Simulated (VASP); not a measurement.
# PtSe2 in VASP: one cell, several levels of theory

Aim: gap, levels, forces and stress of PtSe2 in the CdI2 structure at fixed geometry. Runs: PBE, LDA, PBEsol. The results are then set beside those of the unnamed code for the same cell.

Code: VASP 6.6.1. PAW datasets, plane waves. Spin-unpolarised throughout; all numbers are computed.

**What is known from experiment.**

Angle-resolved photoemission on a single crystal, cleaved in situ and held at 20 K, shows a type-II Dirac point on the Γ–A line. It lies 1.48 eV below the Fermi level at kz = 0.37 c*, where c* = 2π/c, and the cone is strongly tilted along the out-of-plane direction [1].

X-ray photoelectron spectroscopy places the main Pt 4f component, assigned to PtSe₂, at about 72.3 eV in films made by selenising platinum layers 0.5 nm [4] and 5 nm [2] thick. Both spectra also contain smaller contributions from oxides and unreacted metal [2, 4]. A film grown by metal-organic chemical vapour deposition gives 73.3 eV, with C 1s as the charge reference [5]. The two positions differ by 1.0 eV, so the absolute binding energy is less certain than either figure suggests.

Raman spectroscopy at room temperature gives the in-plane Eg mode at about 175 cm⁻¹ and the out-of-plane A1g mode at 205 cm⁻¹ in a bulk crystal [1]. Selenised films give about 176 and 210 cm⁻¹, the Eg mode rising slightly as the film becomes thinner [2]. Rounded positions near 200 and 300 cm⁻¹, given for Eg and A1g in bulk and atomically thin samples [3], conflict with these measurements and should not be used for comparison. Anharmonicity and thermal expansion should put the room-temperature frequencies slightly below those of a static harmonic calculation.

A weaker feature near 230 cm⁻¹ in selenised films is attributed to a longitudinal optical mode by analogy with related layered compounds [2]. In the film from 0.5 nm of platinum it resolves into peaks near 230 and 237 cm⁻¹, assigned jointly to the A2u and Eu longitudinal modes [4].

Low-frequency Raman and coherent phonon spectroscopy follow the layer-breathing modes of films grown by molecular beam epitaxy on ZnO(0001). Through a linear chain model, these yield C33 = 31.8 ± 0.95 GPa and, extrapolated to the bulk, a cross-plane longitudinal sound velocity of 1873 ± 42 m/s [6].

Sources

[1] "Experimental evidence of type-II Dirac fermions in PtSe2" (2017, arXiv:1703.04242)
[2] "High-performance hybrid electronic devices from layered PtSe2 films grown at low temperature" (2016, arXiv:1606.08673)
[3] "Atomically thin noble metal dichalcogenide: a broadband mid-infrared semiconductor" (2018, doi:10.1038/s41467-018-03935-0)
[4] "Raman Characterization of Platinum Diselenide Thin Films" (2015, arXiv:1512.09317)
[5] "Metal-Organic Chemical Vapor Deposition of PtSe2" (2023, arXiv:2301.13709)
[6] "Phonon dynamics and thermal conductivity of PtSe2 thin films: Impact of crystallinity and film thickness on heat dissipation" (2021, arXiv:2111.13395)

This is context; the session makes no direct comparison.

### Step 1. The structure to begin with

The cell comes from an earlier relaxation with r2SCAN+rVV10 in another program.

It is trigonal, P-3m1 (No. 164); a = 3.729 Å, c = 5.277 Å in the conventional setting, 21.18 Å³ an atom. Pt has 6 Se at 2.51 Å; Se has 3 Pt at 2.51 Å.

Coordinates:

```cif
data_structure
_symmetry_space_group_name_H-M 'P 1'
_symmetry_Int_Tables_number 1
_cell_length_a 3.7287
_cell_length_b 3.7287
_cell_length_c 5.2772
_cell_angle_alpha 90.000
_cell_angle_beta 90.000
_cell_angle_gamma 120.000
_cell_volume 63.54
loop_
_atom_site_label
_atom_site_type_symbol
_atom_site_fract_x
_atom_site_fract_y
_atom_site_fract_z
_atom_site_occupancy
Pt1 Pt 0.00000 0.00000 0.00000 1
Se1 Se 0.33333 0.66667 0.24622 1
Se2 Se 0.66667 0.33333 0.75378 1
```

### Step 2. PBE at this geometry

The input, INCAR:

```
ENCUT = 520.000000
SIGMA = 0.020000
EDIFF = 1.00e-07
GGA = PE
PREC = Accurate
IBRION = -1
ISIF = 2
ISMEAR = -1
NBANDS = 18
NELM = 120
NSW = 0
LASPH = .TRUE.
LCHARG = .FALSE.
LWAVE = .FALSE.
LREAL = .FALSE.
```

The input, KPOINTS:

```
KPOINTS created by Atomic Simulation Environment
0
Gamma
12 12 6
0 0 0
```

The input, KPOINTS_OPT:

```
special points
8
Reciprocal
0.0000000000 0.0000000000 0.0000000000 1
0.5000000000 0.0000000000 0.0000000000 1
0.3333333333 0.3333333333 0.0000000000 1
0.0000000000 0.0000000000 0.5000000000 1
0.5000000000 0.0000000000 0.5000000000 1
0.3333333333 0.3333333333 0.5000000000 1
0.3000000000 0.3000000000 0.0000000000 1
0.0000000000 0.2500000000 0.3333333333 1
```

The input, POSCAR:

```
Pt Se
 1.0000000000000000
     3.7286503664691817   -0.0000000000285391   -0.0000000000000000
    -1.8643251832098753    3.2291059392067378   -0.0000000000000000
    -0.0000000000000000   -0.0000000000000000    5.2771565732265966
 Pt  Se
   1   2
Cartesian
 -0.0000000000000000  0.0000000000000000  0.0000000000000000
  0.0000000000164769  2.1527372927949795  1.2993356843452306
  1.8643251832428294  1.0763686463832198  3.9778208888813680
```

Potentials: the recommended PBE PAW datasets, 22 valence electrons in the neutral cell.

On the command line:

```console
mpirun -np 1 vasp_std
```

Standard output, without the iteration lines:

```text
POSCAR found type information on POSCAR PtSe
 POSCAR found :  2 types and       3 ions
 LDA part: xc-table for (Slater+PW92), standard interpolation
 POSCAR, INCAR and KPOINTS ok, starting setup
 FFT: planning ... GRIDC
 FFT: planning ... GRID_SOFT
 FFT: planning ... GRID
 WAVECAR not read
 entering main loop
 Start KPOINTS_OPT (optional k-point list driver)
k-point batch [1-8\8]
```

OSZICAR:

```text
N       E                     dE             d eps       ncg     rms          rms(c)
DAV:   1     0.109579634554E+03    0.10958E+03   -0.99821E+03  3656   0.107E+03
DAV:   2    -0.986402012447E+01   -0.11944E+03   -0.11533E+03  4418   0.210E+02
DAV:   3    -0.150120735798E+02   -0.51481E+01   -0.51130E+01  4414   0.433E+01
DAV:   4    -0.150522003610E+02   -0.40127E-01   -0.40106E-01  4520   0.415E+00
DAV:   5    -0.150526405981E+02   -0.44024E-03   -0.44022E-03  4332   0.419E-01    0.124E+01
DAV:   6    -0.144693695341E+02    0.58327E+00   -0.40926E+00  3718   0.188E+01    0.755E+00
DAV:   7    -0.142653144193E+02    0.20406E+00   -0.80613E-01  3672   0.888E+00    0.375E+00
DAV:   8    -0.142479547418E+02    0.17360E-01   -0.47871E-02  3986   0.161E+00    0.816E-01
DAV:   9    -0.142461798842E+02    0.17749E-02   -0.63730E-03  4146   0.764E-01    0.180E-01
DAV:  10    -0.142463928591E+02   -0.21297E-03   -0.11190E-03  4182   0.221E-01    0.472E-02
DAV:  11    -0.142463882277E+02    0.46313E-05   -0.62330E-05  4662   0.728E-02    0.250E-02
DAV:  12    -0.142463916154E+02   -0.33877E-05   -0.12510E-05  3900   0.226E-02    0.342E-03
DAV:  13    -0.142463920589E+02   -0.44354E-06   -0.10592E-06  4768   0.681E-03    0.200E-03
DAV:  14    -0.142463921506E+02   -0.91640E-07   -0.17520E-07  3582   0.294E-03
   1 F= -.14246392E+02 E0= -.14245979E+02  d E =-.826072E-03
       N       E                     dE             ncg
DAV:   1     0.516610847369E+04   -0.36205E+04      288
DAV:   2     0.417463546928E+04   -0.99147E+03      364
DAV:   3     0.413651371479E+04   -0.38122E+02      324
DAV:   4     0.413620549858E+04   -0.30822E+00      360
DAV:   5     0.413620061348E+04   -0.48851E-02      338
DAV:   6     0.413620048108E+04   -0.13240E-03      356
DAV:   7     0.413620047704E+04   -0.40373E-05      332
DAV:   8     0.413620047692E+04   -0.12471E-06      358
DAV:   9     0.413620047691E+04   -0.56434E-08      240
```

The lines after F= are the extra pass for the points of KPOINTS_OPT, at fixed density; their E is not a total energy.

OUTCAR, selected sections:

```text
k-points           NKPTS =    100   k-points in BZ     NKDIM =    100   number of bands    NBANDS=     18

   NELECT =      22.0000    total number of electrons

   dimension x,y,z NGX =    28 NGY =   28 NGZ =   40
   dimension x,y,z NGXF=    56 NGYF=   56 NGZF=   80

  energy-cutoff  :      520.00
  volume of cell :       63.54
      direct lattice vectors                 reciprocal lattice vectors
     3.728650366 -0.000000000  0.000000000     0.268193556  0.154841622  0.000000000
    -1.864325183  3.229105939  0.000000000     0.000000000  0.309683243  0.000000000
     0.000000000  0.000000000  5.277156573     0.000000000  0.000000000  0.189495988

 k-points in reciprocal lattice and weights: KPOINTS created by Atomic Simulation Env
   0.00000000  0.00000000  0.00000000       0.001
   0.08333333  0.00000000  0.00000000       0.007
   0.16666667  0.00000000  0.00000000       0.007
   0.25000000  0.00000000  0.00000000       0.007
   0.33333333  0.00000000  0.00000000       0.007
   0.41666667  0.00000000  0.00000000       0.007
   0.50000000  0.00000000  0.00000000       0.003
   0.08333333  0.08333333  0.00000000       0.007
[... 92 more k-points ...]

 E-fermi :   6.0269

 k-point     1 :       0.0000    0.0000    0.0000
  band No.  band energies     occupation
      1      -9.4168      2.00000
      2      -6.9440      2.00000
      3      -0.9589      2.00000
      4      -0.2380      2.00000
      5      -0.2380      2.00000
      6       2.0857      2.00000
      7       2.0857      2.00000
      8       3.4039      2.00000
      9       4.9903      2.00000
     10       4.9903      2.00000
     11       6.1898      0.00058
     12       7.5244      0.00000
     13       7.5244      0.00000
     14       9.8519      0.00000
     15      10.0182      0.00000
     16      13.3647      0.00000
     17      13.3647      0.00000
     18      17.6556      0.00000

 k-point     2 :       0.0833    0.0000    0.0000
  band No.  band energies     occupation
      1      -9.3410      2.00000
      2      -6.9682      2.00000
      3      -0.8680      2.00000
      4      -0.1988      2.00000
      5      -0.1903      2.00000
      6       1.9841      2.00000
      7       2.0318      2.00000
      8       3.2631      2.00000
      9       4.7122      2.00000
     10       4.9391      2.00000
     11       6.0585      0.34152
     12       7.2890      0.00000
     13       7.5122      0.00000
     14      10.3836      0.00000
     15      10.4885      0.00000
     16      13.0666      0.00000
     17      13.6245      0.00000
     18      16.5188      0.00000

 k-point     3 :       0.1667    0.0000    0.0000
  band No.  band energies     occupation
      1      -9.1217      2.00000
      2      -7.0366      2.00000
      3      -0.6114      2.00000
      4      -0.0732      2.00000
      5      -0.0603      2.00000
      6       1.5977      2.00000
      7       1.9147      2.00000
      8       2.8974      2.00000
      9       4.2921      2.00000
     10       4.7337      2.00000
     11       5.4960      2.00000
     12       7.1841      0.00000
     13       7.5509      0.00000
     14      11.0888      0.00000
     15      11.4139      0.00000
     16      12.9587      0.00000
     17      14.2319      0.00000
     18      15.0555      0.00000

 k-point     4 :       0.2500    0.0000    0.0000
  band No.  band energies     occupation
      1      -8.7851      2.00000
      2      -7.1386      2.00000
      3      -0.2906      2.00000
      4       0.1088      2.00000
      5       0.1817      2.00000
      6       0.8942      2.00000
      7       1.8389      2.00000
      8       2.6123      2.00000
      9       3.9550      2.00000
     10       4.3349      2.00000
     11       4.7166      2.00000
     12       7.1951      0.00000
     13       7.7084      0.00000
     14      10.8160      0.00000
     15      12.2972      0.00000
     16      13.6604      0.00000
     17      14.2700      0.00000
     18      14.4168      0.00000

[... the tables of k-points 5 to 100 left out ...]

  Total        1.7144643      1.7144643      1.0264489     -0.0000000      0.0000000      0.0000000
  in kB       43.2319757     43.2319757     25.8829625     -0.0000000      0.0000000      0.0000000
  external PRESSURE =      37.4489713 kB  Pullay stress =       0.0000000 kB

 POSITION                                       TOTAL-FORCE (eV/Angst)
 -----------------------------------------------------------------------------------
      0.00000      0.00000      0.00000        -0.000000      0.000000      0.000000
      0.00000      2.15274      1.29934         0.000000      0.000000      0.172607
      1.86433      1.07637      3.97782        -0.000000     -0.000000     -0.172607
 -----------------------------------------------------------------------------------
    total drift:                               -0.000000      0.000000     -0.000000

  FREE ENERGIE OF THE ION-ELECTRON SYSTEM (eV)
  ---------------------------------------------------
  free  energy   TOTEN  =       -14.2463921506 eV

  energy  without entropy=      -14.2455660788  energy(sigma->0) =      -14.24597911
```

Hardware: 1 MPI rank of Intel Xeon 6975P-C, shared host.

The levels at the points of KPOINTS_OPT are read from vasprun.xml.

Band energies at the special points (eV, zero at the top of v, the last band that the electrons fill by count):

```csv
point,v−1,v,c,c+1
Γ,-1.20,0.00,1.33,1.33
M,-3.46,-3.12,0.51,1.97
K,-1.98,-1.98,-0.16,-0.16
A,-1.53,-1.53,1.98,1.98
L,-2.92,-1.70,0.88,1.29
H,-2.60,-2.60,1.58,1.58
```

PBE: no gap; the band counted as the lowest empty one dips 0.17 eV below the top of the last filled one. Pressure: 3.74 GPa, and the largest force is 0.173 eV/Å, on atom 2 (Se).

### Step 3. LDA

INCAR: that of step 2 with these lines changed.

```diff
@@ -3,3 +3,3 @@
 EDIFF = 1.00e-07
-GGA = PE
+GGA = CA
 PREC = Accurate
```

KPOINTS is that of step 2.

KPOINTS_OPT is that of step 2.

POSCAR is that of step 2.

The run uses the recommended LDA PAW datasets (22 valence electrons a neutral cell).

On the command line:

```console
mpirun -np 1 vasp_std
```

Printed to the terminal (iteration lines stand in OSZICAR):

```text
POSCAR found type information on POSCAR PtSe
 POSCAR found :  2 types and       3 ions
 LDA part: xc-table for (Slater(with rela. corr.)+CA(PZ))
 , standard interpolation
 POSCAR, INCAR and KPOINTS ok, starting setup
 FFT: planning ... GRIDC
 FFT: planning ... GRID_SOFT
 FFT: planning ... GRID
 WAVECAR not read
 entering main loop
 Start KPOINTS_OPT (optional k-point list driver)
k-point batch [1-8\8]
```

OSZICAR:

```text
N       E                     dE             d eps       ncg     rms          rms(c)
DAV:   1     0.106879232821E+03    0.10688E+03   -0.99614E+03  3648   0.107E+03
DAV:   2    -0.126159065918E+02   -0.11950E+03   -0.11532E+03  4412   0.210E+02
DAV:   3    -0.178451544022E+02   -0.52292E+01   -0.51935E+01  4414   0.435E+01
DAV:   4    -0.178873427163E+02   -0.42188E-01   -0.42167E-01  4522   0.424E+00
DAV:   5    -0.178877828473E+02   -0.44013E-03   -0.44011E-03  4342   0.416E-01    0.126E+01
DAV:   6    -0.172710565497E+02    0.61673E+00   -0.41455E+00  3736   0.186E+01    0.753E+00
DAV:   7    -0.170510837089E+02    0.21997E+00   -0.82437E-01  3682   0.905E+00    0.371E+00
DAV:   8    -0.170205075029E+02    0.30576E-01   -0.56636E-02  4012   0.169E+00    0.786E-01
DAV:   9    -0.170179676662E+02    0.25398E-02   -0.57754E-03  4018   0.693E-01    0.207E-01
DAV:  10    -0.170179658179E+02    0.18483E-05   -0.10142E-03  4092   0.205E-01    0.406E-02
DAV:  11    -0.170179545754E+02    0.11242E-04   -0.61598E-05  4148   0.693E-02    0.238E-02
DAV:  12    -0.170179538100E+02    0.76548E-06   -0.55400E-06  4140   0.147E-02    0.391E-03
DAV:  13    -0.170179536438E+02    0.16612E-06   -0.84724E-07  4030   0.685E-03    0.162E-03
DAV:  14    -0.170179536388E+02    0.50613E-08   -0.79174E-08  2172   0.212E-03
   1 F= -.17017954E+02 E0= -.17017408E+02  d E =-.109124E-02
       N       E                     dE             ncg
DAV:   1     0.515988994035E+04   -0.36267E+04      288
DAV:   2     0.416832267867E+04   -0.99157E+03      364
DAV:   3     0.412949246721E+04   -0.38830E+02      324
DAV:   4     0.412917507442E+04   -0.31739E+00      358
DAV:   5     0.412917038128E+04   -0.46931E-02      338
DAV:   6     0.412917026040E+04   -0.12088E-03      356
DAV:   7     0.412917025687E+04   -0.35327E-05      340
DAV:   8     0.412917025677E+04   -0.10137E-06      350
DAV:   9     0.412917025676E+04   -0.41646E-08      222
```

OUTCAR, selected sections:

```text
k-points           NKPTS =    100   k-points in BZ     NKDIM =    100   number of bands    NBANDS=     18

   NELECT =      22.0000    total number of electrons

   dimension x,y,z NGX =    28 NGY =   28 NGZ =   40
   dimension x,y,z NGXF=    56 NGYF=   56 NGZF=   80

  energy-cutoff  :      520.00
  volume of cell :       63.54
      direct lattice vectors                 reciprocal lattice vectors
     3.728650366 -0.000000000  0.000000000     0.268193556  0.154841622  0.000000000
    -1.864325183  3.229105939  0.000000000     0.000000000  0.309683243  0.000000000
     0.000000000  0.000000000  5.277156573     0.000000000  0.000000000  0.189495988

 k-points in reciprocal lattice and weights: KPOINTS created by Atomic Simulation Env
   0.00000000  0.00000000  0.00000000       0.001
   0.08333333  0.00000000  0.00000000       0.007
   0.16666667  0.00000000  0.00000000       0.007
   0.25000000  0.00000000  0.00000000       0.007
   0.33333333  0.00000000  0.00000000       0.007
   0.41666667  0.00000000  0.00000000       0.007
   0.50000000  0.00000000  0.00000000       0.003
   0.08333333  0.08333333  0.00000000       0.007
[... 92 more k-points ...]

 E-fermi :   5.9507

 k-point     1 :       0.0000    0.0000    0.0000
  band No.  band energies     occupation
      1      -9.4658      2.00000
      2      -6.9909      2.00000
      3      -1.0085      2.00000
      4      -0.2927      2.00000
      5      -0.2927      2.00000
      6       2.0596      2.00000
      7       2.0596      2.00000
      8       3.3879      2.00000
      9       4.9646      2.00000
     10       4.9646      2.00000
     11       6.1538      0.00008
     12       7.4737      0.00000
     13       7.4737      0.00000
     14       9.7051      0.00000
     15       9.7973      0.00000
     16      13.2867      0.00000
     17      13.2867      0.00000
     18      17.5364      0.00000

 k-point     2 :       0.0833    0.0000    0.0000
  band No.  band energies     occupation
      1      -9.3898      2.00000
      2      -7.0152      2.00000
      3      -0.9170      2.00000
      4      -0.2530      2.00000
      5      -0.2455      2.00000
      6       1.9551      2.00000
      7       2.0059      2.00000
      8       3.2449      2.00000
      9       4.6791      2.00000
     10       4.9138      2.00000
     11       6.0285      0.04011
     12       7.2181      0.00000
     13       7.4605      0.00000
     14      10.2272      0.00000
     15      10.3054      0.00000
     16      12.9783      0.00000
     17      13.5500      0.00000
     18      16.3672      0.00000

 k-point     3 :       0.1667    0.0000    0.0000
  band No.  band energies     occupation
      1      -9.1702      2.00000
      2      -7.0838      2.00000
      3      -0.6586      2.00000
      4      -0.1255      2.00000
      5      -0.1170      2.00000
      6       1.5583      2.00000
      7       1.8897      2.00000
      8       2.8727      2.00000
      9       4.2602      2.00000
     10       4.7086      2.00000
     11       5.4570      2.00000
     12       7.1097      0.00000
     13       7.4984      0.00000
     14      10.9676      0.00000
     15      11.2443      0.00000
     16      12.8385      0.00000
     17      14.1696      0.00000
     18      14.8804      0.00000

 k-point     4 :       0.2500    0.0000    0.0000
  band No.  band energies     occupation
      1      -8.8331      2.00000
      2      -7.1859      2.00000
      3      -0.3341      2.00000
      4       0.0499      2.00000
      5       0.1335      2.00000
      6       0.8395      2.00000
      7       1.8156      2.00000
      8       2.5839      2.00000
      9       3.9305      2.00000
     10       4.3088      2.00000
     11       4.6657      2.00000
     12       7.1250      0.00000
     13       7.6569      0.00000
     14      10.7113      0.00000
     15      12.1482      0.00000
     16      13.5092      0.00000
     17      14.0854      0.00000
     18      14.3620      0.00000

[... the tables of k-points 5 to 100 left out ...]

  Total       -1.1030926     -1.1030926     -1.5741842     -0.0000000      0.0000000      0.0000000
  in kB      -27.8156112    -27.8156112    -39.6946704     -0.0000000      0.0000000      0.0000000
  external PRESSURE =     -31.7752976 kB  Pullay stress =       0.0000000 kB

 POSITION                                       TOTAL-FORCE (eV/Angst)
 -----------------------------------------------------------------------------------
      0.00000      0.00000      0.00000        -0.000000      0.000000      0.000000
      0.00000      2.15274      1.29934         0.000000     -0.000000     -0.204385
      1.86433      1.07637      3.97782        -0.000000      0.000000      0.204385
 -----------------------------------------------------------------------------------
    total drift:                               -0.000000      0.000000     -0.000000

  FREE ENERGIE OF THE ION-ELECTRON SYSTEM (eV)
  ---------------------------------------------------
  free  energy   TOTEN  =       -17.0179536388 eV

  energy  without entropy=      -17.0168624035  energy(sigma->0) =      -17.01740802
```

Hardware: 1 MPI rank of Intel Xeon 6975P-C, shared host.

The levels at the points of KPOINTS_OPT are read from vasprun.xml.

Near the gap, in eV above the top of the last filled band v; c is the band after it:

```csv
point,v−1,v,c,c+1
Γ,-1.19,0.00,1.32,1.32
M,-3.46,-3.12,0.46,1.96
K,-1.96,-1.96,-0.22,-0.22
A,-1.53,-1.53,1.97,1.97
L,-2.91,-1.69,0.86,1.24
H,-2.58,-2.58,1.55,1.55
```

With LDA the last filled band overlaps the next by 0.22 eV, so there is no gap. The pressure is -3.18 GPa, and the largest force is 0.204 eV/Å, on atom 2 (Se).

(Part 1 of 2 ends here.)

Wall times with 3 atoms in the input: LDA single point, 37 s; PBEsol single point, 38 s; PBE single point, 40 s. They ran on one MPI rank of Intel Xeon 6975P-C. Each time covers all that its run computed. The machines were shared, so the times are rough.
